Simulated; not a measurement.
Substitutions in Mo

These are results of DFT PBEsol, scalar-relativistic, plane waves, PAW, not measurements. Settings: 420 eV cutoff, 18×18×18 k-mesh, Gaussian smearing of 0.10 eV, no spin polarisation.

Starting point, cell and atoms relaxed:

```
Mo
1.0
    -1.56467    1.56467    1.56467
     1.56467   -1.56467    1.56467
     1.56467    1.56467   -1.56467
Mo
1
Direct
  0.00000 0.00000 0.00000
```

Each substitution replaces an element on all its sites; cell and atoms are then relaxed within the symmetry of the start. The crystals needn't be the stable forms of their compositions. Lengths are those of the primitive cell. Mesh and smearing follow each crystal's size and gap, and all runs are without spin polarisation.

A cell with an odd number of electrons and no spin polarisation is a metal by construction and may be lower with spin. Spin-orbit coupling is left out, which matters for the bands and energies of heavy elements.

Task: Give the relaxed structure after Mo→Cr.

Result:
```
Cr
1.0
    -1.40722    1.40722    1.40722
     1.40722   -1.40722    1.40722
     1.40722    1.40722   -1.40722
Cr
1
Direct
  0.00000 0.00000 0.00000
```
It takes space group Im-3m (No. 229, cubic). Conventional cell: a = 2.814 Å, b = 2.814 Å, c = 2.814 Å, α = 90.00°, β = 90.00°, γ = 90.00°. Cr (site symmetry m-3m) has 8 Cr at 2.44 Å as nearest neighbours.

Task: Give the relaxed structure after Mo→W.

Result:
```
W
1.0
    -1.57719    1.57719    1.57719
     1.57719   -1.57719    1.57719
     1.57719    1.57719   -1.57719
W
1
Direct
  0.00000 0.00000 0.00000
```
The structure is cubic, space group Im-3m (No. 229). The conventional cell has a = 3.154 Å, b = 3.154 Å, c = 3.154 Å, α = 90.00°, β = 90.00°, γ = 90.00°. W (site symmetry m-3m) has 8 W at 2.73 Å as nearest neighbours.

Run times: 7 of the runs behind this (PBEsol cell relaxation) needed 7.8 to 12 s of wall time each (median 9.1 s), on one thread of Arm Neoverse V1 or Arm Neoverse V2. Launch command: `dft run input.yaml --threads 1 --pin off --max-ram 2560MiB --backend cpu --events-out ev --progress --plain --runs-dir out`. The hosts were shared, and the program was a development build.
